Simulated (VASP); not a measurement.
Crystal: Ba2NF.

```
CELL_PARAMETERS angstrom
4.10820 0.00000 0.00000
0.00000 4.10820 0.00000
0.00000 0.00000 5.59876
ATOMIC_POSITIONS crystal
Ba 0.50000 0.50000 0.50000
Ba 0.00000 0.00000 0.00000
F 0.50000 0.50000 0.00000
N 0.00000 0.00000 0.50000
```

The cell comes from a database or a generator and needn't be the stable form of this composition.

Base run:

| Property | Result |
| --- | --- |
| Program | VASP 6.6.1 |
| Functional | r2SCAN |
| Potentials or basis | VASP PAW PBE potentials, release 64 (Ba_sv, F, N) |
| Cutoff | 520 eV |
| k mesh | 5 × 5 × 4 |
| Occupations | fermi-dirac, width 0.05 eV |
| Spin | no spin polarisation |

Its results: pressure -0.9 GPa.

Task: After a change of settings the same cell gave: pressure -1.7 GPa. Which change was it?
A. functional from r2SCAN to AM05
B. functional from r2SCAN to TPSS
C. functional from r2SCAN to BLYP
D. functional from r2SCAN to RPBE

Result: A.

Caveats: the PAW data sets were made with another functional, which shifts forces and pressure a little.

Cost: 11 timed runs behind this (inputs of 4 atoms) took 2 to 8.6 min of wall time each (median 2.2 min), on one MPI rank of AMD EPYC 7R13 (Zen 3). Of these: PBE band structure, 2 min; SCAN band structure, 8.6 min. The times give a sense of scale, and aren't a controlled comparison. The hosts were shared, so the times are rough.
